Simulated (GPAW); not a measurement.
# Ni3Sn (Fm-3m) in GPAW: single point with PBE

Aim: the single point of Ni3Sn with PBE.

Program: GPAW 26.7.0. These are calculated values, not measurements. Logs are shortened: lines on timing, memory, paths and dates and some standing lists are left out, and cuts for length are marked. The log counts tension as positive stress, the text compression.

## 1. The crystal as given

Symmetry: Fm-3m, No. 225, cubic system. Conventional cell: a = 5.980 Å, b = 5.980 Å, c = 5.980 Å, α = 90.00°, β = 90.00°, γ = 90.00°. Around Sn (site symmetry m-3m) lie 8 Ni at 2.59 Å. Ni (site symmetry -43m) has 4 Sn at 2.59 Å and 4 Ni at 2.59 Å as nearest neighbours. Ni (site symmetry m-3m) has 8 Ni at 2.59 Å as nearest neighbours.

## 2. Single point, PBE, collinear spin, ferromagnetic start

The input, run.py:

```python
from ase import Atoms
from ase.dft.bandgap import bandgap
from ase.io import write
from ase.units import GPa
from gpaw import GPAW, PW

atoms = Atoms(['Sn', 'Ni', 'Ni', 'Ni'],
              cell=[[0.0, 2.99, 2.99],
                    [2.99, 0.0, 2.99],
                    [2.99, 2.99, 0.0]],
              scaled_positions=[[0.0, 0.0, 0.0],
                                [0.75, 0.75, 0.75],
                                [0.25, 0.25, 0.25],
                                [0.5, 0.5, 0.5]],
              pbc=True)
atoms.set_initial_magnetic_moments([0.0, 2.5, 2.5, 2.5])

calc = GPAW(mode=PW(600),
            xc='PBE',
            kpts={'size': (8, 8, 8), 'gamma': True},
            occupations={'name': 'fermi-dirac', 'width': 0.05},
            nbands=52,
            convergence={'density': 1e-05, 'energy': 1e-05},
            maxiter=150,
            txt='gpaw.txt')
atoms.calc = calc
energy = atoms.get_potential_energy()
forces = atoms.get_forces()
stress = atoms.get_stress()
calc.write('gs.gpw')
write('result.traj', atoms)
print(f'Energy: {energy:.6f} eV')
print('Forces (eV/A):')
print(forces.round(4))
print('Stress (GPa):', (stress / GPa).round(3))
print('Moments:', calc.get_magnetic_moments().round(3))
print('Fermi level:', round(calc.get_fermi_level(), 4), 'eV')
print(f'Gap: {bandgap(calc)[0]:.4f} eV, direct: {bandgap(calc, direct=True)[0]:.4f} eV')
```

Potentials or basis: GPAW PAW data sets (gpaw-data 1.2.1), pw.

Started as:

```bash
$ OMP_NUM_THREADS=1 python run.py
```

gpaw.txt:

```text
__  _  _
 | _ |_)|_||  |
 |__||  | ||/\| - 26.7.0

Input parameters:
  mode=PW(ecut=600.0),
  convergence={'density': 1e-05, 'energy': 1e-05},
  kpts=MonkhorstPack(size=(8, 8, 8), gamma=True),
  maxiter=150,
  nbands=52,
  occupations=Occupations(name='fermi-dirac', width=0.05),
  xc=XC(name='PBE')

Diagonalizing LCAO Hamiltonian
Converting LCAO to pw mode

                     Ni

                Ni

            Ni

       Sn

Atoms  # Å, Bohr magnetons
|   | symbol |        x |        y |        z |    initial magnetic moments |
|---|--------|----------|----------|----------|-----------------------------|
| 0 |     Sn | 0.000000 | 0.000000 | 0.000000 | ( 0.0000,  0.0000,  0.0000) |
| 1 |     Ni | 4.485000 | 4.485000 | 4.485000 | ( 0.0000,  0.0000,  2.5000) |
| 2 |     Ni | 1.495000 | 1.495000 | 1.495000 | ( 0.0000,  0.0000,  2.5000) |
| 3 |     Ni | 2.990000 | 2.990000 | 2.990000 | ( 0.0000,  0.0000,  2.5000) |

Unit cell  # Å
| periodic |        x |        y |        z |  lengths |    angles |
|----------|----------|----------|----------|----------|-----------|
|      yes | 0.000000 | 2.990000 | 2.990000 | 4.228499 | 60.000000 |
|      yes | 2.990000 | 0.000000 | 2.990000 | 4.228499 | 60.000000 |
|      yes | 2.990000 | 2.990000 | 0.000000 | 4.228499 | 60.000000 |

Number of symmetries: 48
Symmetry operations  # r_c * U_cc + t_c -> r_c
|    | kind |            matrix            |
|----|------|------------------------------|
|  0 |  σ   |  1, 0, 0,  1, 0,-1,  1,-1, 0 |
|  1 |  C2  |  1, 0, 0,  1,-1, 0,  1, 0,-1 |
|  2 |  E   |  1, 0, 0,  0, 1, 0,  0, 0, 1 |
|  3 |  σ   |  1, 0, 0,  0, 0, 1,  0, 1, 0 |
|  4 |  C4  |  1, 0,-1,  1, 0, 0,  1,-1, 0 |
|  5 |  S6  |  1, 0,-1,  1,-1, 0,  1, 0, 0 |
|  6 |  σ   |  1, 0,-1,  0, 1,-1,  0, 0,-1 |
|  7 |  C3  |  1, 0,-1,  0, 0,-1,  0, 1,-1 |
|  8 |  S6  |  1,-1, 0,  1, 0, 0,  1, 0,-1 |
|  9 |  C4  |  1,-1, 0,  1, 0,-1,  1, 0, 0 |
| 10 |  C3  |  1,-1, 0,  0,-1, 1,  0,-1, 0 |
| 11 |  σ   |  1,-1, 0,  0,-1, 0,  0,-1, 1 |
| 12 |  σ   |  0, 1, 0,  1, 0, 0,  0, 0, 1 |
| 13 |  C4  |  0, 1, 0,  0, 1,-1, -1, 1, 0 |
| 14 |  C3  |  0, 1, 0,  0, 0, 1,  1, 0, 0 |
| 15 |  S6  |  0, 1, 0, -1, 1, 0,  0, 1,-1 |
| 16 |  C2  |  0, 1,-1,  1, 0,-1,  0, 0,-1 |
| 17 |  σ   |  0, 1,-1,  0, 1, 0, -1, 1, 0 |
| 18 |  S4  |  0, 1,-1,  0, 0,-1,  1, 0,-1 |
| 19 |  C4  |  0, 1,-1, -1, 1, 0,  0, 1, 0 |
| 20 |  C3  |  0, 0, 1,  1, 0, 0,  0, 1, 0 |
| 21 |  σ   |  0, 0, 1,  0, 1, 0,  1, 0, 0 |
| 22 |  S6  |  0, 0, 1,  0,-1, 1, -1, 0, 1 |
| 23 |  C4  |  0, 0, 1, -1, 0, 1,  0,-1, 1 |
| 24 |  S4  |  0, 0,-1,  1, 0,-1,  0, 1,-1 |
| 25 |  C3  |  0, 0,-1,  0, 1,-1,  1, 0,-1 |
| 26 |  C2  |  0, 0,-1,  0,-1, 0, -1, 0, 0 |
| 27 |  S6  |  0, 0,-1, -1, 0, 0,  0,-1, 0 |
| 28 |  S4  |  0,-1, 1,  1,-1, 0,  0,-1, 0 |
| 29 |  C4  |  0,-1, 1,  0, 0, 1, -1, 0, 1 |
| 30 |  C2  |  0,-1, 1,  0,-1, 0,  1,-1, 0 |
| 31 |  σ   |  0,-1, 1, -1, 0, 1,  0, 0, 1 |
| 32 |  C3  |  0,-1, 0,  1,-1, 0,  0,-1, 1 |
| 33 |  S6  |  0,-1, 0,  0, 0,-1, -1, 0, 0 |
| 34 |  S4  |  0,-1, 0,  0,-1, 1,  1,-1, 0 |
| 35 |  C2  |  0,-1, 0, -1, 0, 0,  0, 0,-1 |
| 36 |  C2  | -1, 1, 0,  0, 1, 0,  0, 1,-1 |
| 37 |  S6  | -1, 1, 0,  0, 1,-1,  0, 1, 0 |
| 38 |  S4  | -1, 1, 0, -1, 0, 1, -1, 0, 0 |
| 39 |  C3  | -1, 1, 0, -1, 0, 0, -1, 0, 1 |
| 40 |  S6  | -1, 0, 1,  0, 0, 1,  0,-1, 1 |
| 41 |  C2  | -1, 0, 1,  0,-1, 1,  0, 0, 1 |
| 42 |  C3  | -1, 0, 1, -1, 1, 0, -1, 0, 0 |
| 43 |  S4  | -1, 0, 1, -1, 0, 0, -1, 1, 0 |
| 44 |  C2  | -1, 0, 0,  0, 0,-1,  0,-1, 0 |
| 45 |  i   | -1, 0, 0,  0,-1, 0,  0, 0,-1 |
| 46 |  σ   | -1, 0, 0, -1, 1, 0, -1, 0, 1 |
| 47 |  C2  | -1, 0, 0, -1, 0, 1, -1, 1, 0 |

BZ-sampling:
  Number of BZ points: 512
  Number of IBZ points: 29

  Monkhorst-Pack size: [8, 8, 8]
  Monkhorst-Pack shift: [0.0625, 0.0625, 0.0625]

K-points  # in reciprocal-cell coordinates
|     |                                coordinates |     weight |
|-----|--------------------------------------------|------------|
|   0 | (  0.00000000,   0.00000000,   0.00000000) | 0.00195312 |
|   1 | (  0.12500000,   0.12500000,   0.00000000) | 0.01171875 |
|   2 | (  0.12500000,   0.12500000,   0.12500000) | 0.01562500 |
|   3 | (  0.25000000,   0.12500000,   0.12500000) | 0.02343750 |
|   4 | (  0.25000000,   0.25000000,   0.00000000) | 0.01171875 |
|   5 | (  0.25000000,   0.25000000,   0.12500000) | 0.04687500 |
|   6 | (  0.25000000,   0.25000000,   0.25000000) | 0.01562500 |
|   7 | (  0.37500000,   0.25000000,  -0.37500000) | 0.04687500 |
|   8 | (  0.37500000,   0.25000000,   0.12500000) | 0.04687500 |
|   9 | (  0.37500000,   0.25000000,   0.25000000) | 0.04687500 |
| ... |                                            |            |
|  28 | (  0.50000000,   0.50000000,   0.50000000) | 0.00781250 |

Plane wave coefficients: 1812
Cutoff: 600.0 eV

Spin-components: 2 (collinear spins)
Bands:           52
Projectors:      24
Spin-degeneracy: 1
Datatype:        complex128

Parallelization:
  kpt:    1
  domain: 1
  band:   1

Density:
  Valence electrons: 62.0
  Components: 2
  Grid points: [24 24 24]
  Charge: 0.0  # |e|

Potential:
  Grid points: [24 24 24]

species:
  Sn:
    name:    Tin
    Z:       50.0
    valence: 14
    core:    36
    charge:  0.0  # [|e|]
    compensation charges:
      type: gauss
      rc: 0.38  # [Å]
      lmax: 2
    cutoffs:
      filter: 2.23  # [Å]
      core: 2.35  # [Å]
    projectors
    | kind |    occ | energy [eV] | rcut [Å] |
    |------|--------|-------------|----------|
    |   5s |  2.000 |     -10.538 |    1.201 |
    |   5p |  2.000 |      -3.696 |    1.270 |
    |   4d | 10.000 |     -25.845 |    1.185 |
    |    s |        |      16.674 |    1.201 |
    |    p |        |      23.515 |    1.270 |
    |    d |        |       1.367 |    1.185 |

    Using partial waves for Sn as LCAO basis

  Ni:
    name:    Nickel
    Z:       28.0
    valence: 16
    core:    12
    charge:  0.0  # [|e|]
    compensation charges:
      type: gauss
      rc: 0.36  # [Å]
      lmax: 2
    cutoffs:
      filter: 2.14  # [Å]
      core: 1.98  # [Å]
    projectors
    | kind |    occ | energy [eV] | rcut [Å] |
    |------|--------|-------------|----------|
    |   4s |  2.000 |      -5.642 |    1.164 |
    |   3p |  6.000 |     -71.394 |    1.207 |
    |   4p |  0.000 |      -1.226 |    1.207 |
    |   3d |  8.000 |      -8.875 |    1.138 |
    |    s |        |      21.570 |    1.164 |
    |    d |        |      18.337 |    1.138 |

    Using partial waves for Ni as LCAO basis

Reference energy: -292114.688649  # eV

eigensolver:
  PPCG
  Converge bands: occupied
  niter=2

density mixing:
  MSR1-Mixer
  Pratt-step length: 0.05
  Maximum mixing coefficient: 0.75
  Old densities: 10
  SVD Regularization: 0.005
  Good broyden scale: 1.0
  Trust region scale: 1.0
  Backstep threshold: 4.0
  History deletion threshold: 6.0
  Fourier metric: weight=20.0, sigma=0.015

occupation numbers:
  Fermi-Dirac:
    width: 0.0500  # eV

poisson solver:
  ecut: 4800.0  # eV

xc functional:
  name: PBE with 2 nearest neighbor stencil

convergence criteria:
- Maximum integral of absolute [dens]ity change: 1e-05 electrons / valence electron
- Maximum [total energy] change in last 3 cyles: 1e-05 eV / valence electron
- Maximum integral of absolute [eigenst]ate change: 4e-08 eV^2 / valence electron
maximum number of iterations: 150

SCF iterations
|iter     | |      energy | eigst |  dens |  magmom |
|---------|-|-------------|-------|-------|---------|
|iter:   1| |  -35.913686 | +0.45 |       |  +7.4119|
|iter:   2| |  -30.325122 | -1.44 | -0.60 |  +7.0744|
|iter:   3| |  -25.278457 | -1.29 | -0.69 |  +5.0681|
|iter:   4| |  -25.997807 | -2.54 | -1.22 |  +3.8797|
|iter:   5| |  -27.575756 | -2.08 | -1.20 |  +3.0946|
|iter:   6| |  -26.312992 | -2.24 | -1.16 |  +1.5554|
|iter:   7| |  -26.387090 | -2.91 | -1.67 |  +0.2422|
|iter:   8| |  -26.397872 | -3.52 | -1.93 |  -0.1042|
|iter:   9| |  -26.395171 | -3.70 | -2.11 |  -0.1144|
|iter:  10| |  -26.396800 | -4.63 | -2.56 |  -0.0073|
|iter:  11| |  -26.396787 | -5.23 | -2.73 |  +0.0593|
|iter:  12| |  -26.397072c| -5.44 | -3.17 |  +0.0378|
|iter:  13| |  -26.397163c| -5.52 | -3.33 |  +0.0056|
|iter:  14| |  -26.397180c| -6.72 | -3.60 |  -0.0024|
|iter:  15| |  -26.397184c| -7.19 | -4.16 |  -0.0009|
|iter:  16| |  -26.397184c| -8.09c| -4.63 |  -0.0001|
|iter:  17| |  -26.397183c| -8.23c| -5.16c|  -0.0001|

Converged in 17 steps
Energy contributions relative to reference atoms: (reference = -292114.688649)

Energy contributions:
  Kinetic:          29.551251
  Coulomb:         -20.370530
  Zero:              0.218683
  External:          0.000000
  Xc:              -35.781546
  Entropy:          -0.030083
  Spinorbit:         0.000000
  ----------------------------
  Free energy:     -26.412225
  Extrapolated:    -26.397183

dipole moment: (-20.019747, -20.019747, -20.019747)  # |e|*Ang

Total magnetic moment: (0.000000, 0.000000, -0.000053)

Local magnetic moments
|        x |        y |         z |
|----------|----------|-----------|
| 0.000000 | 0.000000 | -0.000013 |  # Sn   0
| 0.000000 | 0.000000 | -0.000001 |  # Ni   1
| 0.000000 | 0.000000 | -0.000001 |  # Ni   2
| 0.000000 | 0.000000 | -0.000040 |  # Ni   3

Fermi level: 9.070
Eigenvalues  # (at kpt = [0.000, 0.000, 0.000])
| band index |      eig [eV] | occ [0-1] |      eig [eV] | occ [0-1] |
|------------|---------------|-----------|---------------|-----------|
|          0 |       -54.207 |     1.000 |       -54.207 |     1.000 |
|        ... |               |           |               |           |
|         22 |         7.039 |     1.000 |         7.039 |     1.000 |
|         23 |         8.251 |     1.000 |         8.251 |     1.000 |
|         24 |         8.251 |     1.000 |         8.251 |     1.000 |
|         25 |         8.251 |     1.000 |         8.251 |     1.000 |
|         26 |         8.439 |     1.000 |         8.439 |     1.000 |
|         27 |         8.439 |     1.000 |         8.439 |     1.000 |
[... 8 lines left out ...]
|         36 |        14.123 |     0.000 |        14.123 |     0.000 |
|         37 |        15.410 |     0.000 |        15.410 |     0.000 |
|        ... |               |           |               |           |
|         51 |        34.542 |     0.000 |        34.543 |     0.000 |

No gap
No difference between direct/indirect transitions

Forces  # eV/Ang
|        x |        y |        z |
|----------|----------|----------|
|  0.00000 |  0.00000 | -0.00000 |  # Sn   0
|  0.00000 | -0.00000 | -0.00000 |  # Ni   1
| -0.00000 |  0.00000 | -0.00000 |  # Ni   2
| -0.00000 | -0.00000 |  0.00000 |  # Ni   3

Stress tensor  # eV/Ang^3
|        x |        y |        z |
|----------|----------|----------|
| 0.018790 | 0.000000 | 0.000000 |
| 0.000000 | 0.018790 | 0.000000 |
| 0.000000 | 0.000000 | 0.018790 |

# Writing to gs.gpw (mode='')
```

It took 3.5 min on 1 thread of Arm Neoverse V1, shared host; peak memory 0.27 GiB.

What came out:

* Free energy: -26.4122 eV
* Pressure: -3.0 GPa
* Band gap on the k mesh: none (metal or under the smearing width)
* Net moment: 0.00 μB per cell

Caveat: the starting moments collapsed, and a magnetic state may lie lower; the stock nickel data set gives pressures a few GPa off other programs.
